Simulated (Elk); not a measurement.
# BN: equation of state with PBE

Crystal: BN.

```
CELL_PARAMETERS angstrom
2.55394 0.00000 0.00000
-1.27697 2.21178 0.00000
0.00000 0.00000 4.22685
ATOMIC_POSITIONS crystal
N 0.33333 0.66667 0.12528
N 0.66667 0.33333 0.62528
B 0.33333 0.66667 0.49972
B 0.66667 0.33333 0.99972
```

Measurements of this composition are mostly on another form, of space group No. 194.

```json
{"Program": "Elk 11.2.3 (patched build)", "Task": "equation of state", "Functional": "PBE", "Potentials or basis": "APW+lo converged", "rgkmax": "10", "k mesh": "12 × 12 × 6", "Occupations": "fermi-dirac, width 0.05 eV", "Spin": "no spin polarisation", "Muffin-tin radii": "N 1.37, B 1.37 bohr", "gmaxvr": "20", "lmaxapw": "10", "lmaxo": "8", "nrmtscf": "1.5", "nxlo": "2", "lorbcnd": "yes", "nempty": "8", "epspot": "1e-06", "epsengy": "1e-05", "maxscl": "120", "tforce": "yes"}
```

```yaml
Equilibrium_volume: 5.97 Å³/atom
Bulk_modulus_at_fixed_shape_and_positions: 372 GPa
Pressure_derivative_of_the_bulk_modulus: "3.7 (rough: it moves with the points fitted)"
```

Energy against volume, from the lowest point:
```
volume (Å³/atom)  energy (meV/atom)
           5.611              27.70
           5.730              11.96
           5.850               2.93
           5.969               0.00
           6.088               2.63
```

All runs of the series together: 49 min on 4 threads of AMD EPYC 9R45 96-Core Processor (Zen 5) (shared host).

Caveat: the cell was scaled at fixed shape and fractional positions, which overstates the stiffness of a crystal with free parameters, most of all of layers and chains.
